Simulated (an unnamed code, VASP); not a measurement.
**ZrSe2: VASP and the unnamed code over several settings**

```xyz
3
Lattice="3.8725 0.0000 0.0000 -1.9362 3.3537 0.0000 0.0000 0.0000 6.3134" Properties=species:S:1:pos:R:3 pbc="T T T"
Zr    0.0000    0.0000    0.0000
Se    1.9362    1.1179    4.7351
Se    0.0000    2.2358    1.5784
```

Change from the starting cell: volume scaled by 1.06.

Single points on this cell with VASP 6.6.1 and the unnamed code. Each row is one pair of runs. Alike in all rows: spin: off; k mesh: 8 × 8 × 5; smearing: fermi-dirac, width 0.05 eV; VASP's potentials, cutoff: VASP PAW PBE potentials, release 64 (Zr_sv, Se), 520 eV.

| level | unnamed code's potentials, cutoff | gap on the k mesh at the Fermi level (eV), VASP | gap on the k mesh at the Fermi level (eV), the unnamed code | least direct gap on the mesh (eV), VASP | least direct gap on the mesh (eV), the unnamed code | pressure (GPa), VASP | pressure (GPa), the unnamed code |
| --- | --- | --- | --- | --- | --- | --- | --- |
| PBE | unnamed-code PAW, 420 eV | 0.47 | 0.47 | 1.06 | 1.06 | -2.3 | -2.4 |
| PBE | PseudoDojo standard (PBE files), 1170 eV | 0.47 | 0.46 | 1.06 | 1.05 | -2.3 | -2.3 |
| PBEsol | unnamed-code PAW, 420 eV | 0.42 | 0.42 | 1.02 | 1.02 | -5.0 | -5.1 |

Gap on the k mesh at the fermi level (eV): the two programs differ by at most 0.005; least direct gap on the mesh (eV): the two programs differ by at most 0.007; pressure (GPa): the two programs differ by at most 0.12.

Caveats: this functional lacks dispersion, which binds the layers, so the pressure and a relaxed spacing across them are unreliable (some rows); an odd mesh through Γ misses points on the zone boundary, where band edges often lie (VASP); the PAW data sets were made with another functional, which shifts forces and pressure a little (VASP); odd divisions of the mesh miss points on the zone boundary, where band edges often lie, so the gap on the mesh can be too wide (unnamed code); the PAW data sets come from PBE, with cores solved anew for the run's functional, which leaves a small shift of forces and pressure (unnamed code).

Wall times: PBEsol single point in the unnamed code, 4.5 s on one thread; PBE single point in the unnamed code (2 runs), 3.3 to 8.2 s each on 1 to 2 threads. They ran on various AMD EPYC and Intel Xeon processors. The hosts were shared with other jobs. The unnamed code was a development build.
